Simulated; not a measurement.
**CdS (P6_3mc): volume and gaps against pressure**

```xyz
4
Lattice="4.1638 0.0000 0.0000 -2.0819 3.6060 0.0000 0.0000 0.0000 6.7662" Properties=species:S:1:pos:R:3 pbc="T T T"
Cd    0.0000    2.4040   -0.0065
Cd    2.0819    1.2020    3.3766
S     0.0000    2.4040    2.5438
S     2.0819    1.2020    5.9270
```

This is the zero-pressure cell under r²SCAN. Cell and atoms are relaxed by PAW (default files of the program, cutoff 500 eV, stress met within about 0.05 GPa) at each pressure, in this structure whether or not another phase would take over; P is the pressure reached, less that of this cell. Levels come from r²SCAN, PAW on the program's default frozen-core files (fitted under PBE), scalar-relativistic; k mesh 6×6×4, fixed occupations, cutoff 500 eV. Conduction levels are in eV over the valence top (at Γ), at fixed fractional wave vectors.

```
P (GPa)    V/V₀     c/a      Γ  A ∥ z  L (oblique)
  -2.00  1.0365  1.6245  1.544  3.179        3.854
   0.00  1.0000  1.6250  1.632  3.269        3.881
   1.97  0.9700  1.6246  1.707  3.341        3.898
   3.98  0.9438  1.6250  1.772  3.402        3.906
   7.00       ?       ?      ?      ?            ?
   9.97  0.8825  1.6303  1.919  3.542        3.893
  14.97  0.8437  1.6403  2.001  3.629        3.851
```

**Question.** Fit the third-order Birch-Murnaghan equation to the rows shown.

**Answer.** With f = [(V₀/V)^(2/3) − 1]/2, the normalised pressure F = P/[3f(1 + 2f)^(5/2)] is 59.8 GPa at f = -0.0118, 60.9 GPa at f = 0.0102, 61.2 GPa at f = 0.0197, 62.1 GPa at f = 0.0435, 62.6 GPa at f = 0.0600. The line F = B₀[1 + (3/2)(B′ − 4)f] gives B₀ = 60.4 GPa and B′ = 4.4.

**Question.** What are the volume deformation potentials and pressure coefficients of these levels at zero pressure?

**Answer.** 

```csv
level,dE/dlnV (eV),dE/dP = −(dE/dlnV)/B₀ (meV/GPa),mean slope up to 2.0 GPa (meV/GPa)
Γ,-2.47,40.9,38.0
A ∥ z,-2.43,40.2,36.5
L (oblique),-0.66,11.0,8.8
```

dE/dlnV is the slope of a cubic fit in ln V at V₀. The last column is read from two rows and shows how the slope bends with pressure. A level that another band crosses inside the range is left out of the tables.

**Question.** What belongs in the row at 7.00 GPa?

**Answer.** The fits give V/V₀ = 0.9103 and Γ = 1.854 eV. Computed: V/V₀ = 0.9103, c/a = 1.6274, Γ = 1.853, A ∥ z = 3.480, L (oblique) = 3.904.

Known limits: no other phase was computed; many crystals of this kind change structure within this range, and rows or crossings beyond such a change describe a metastable lattice; frozen-core PAW files fitted under PBE, their cores solved anew for the functional of the run; no spin-orbit coupling on heavy atoms; semilocal gaps are low, and the spacing of valleys can be off by tenths of an eV; levels are read at fixed fractional k, so an edge that moves off these points is missed.

Cost: 14 timed runs behind this (inputs of 4 atoms) needed 7.7 to 60 s of wall time each (median 17 s), on one thread of Intel Xeon Platinum 8488C (Sapphire Rapids). Launch command: `dft run input.yaml --threads 1 --pin off --max-ram 3072MiB --backend cpu --events-out ev --progress --plain --runs-dir out`. The hosts were shared, so the times are rough. The program was a development build.
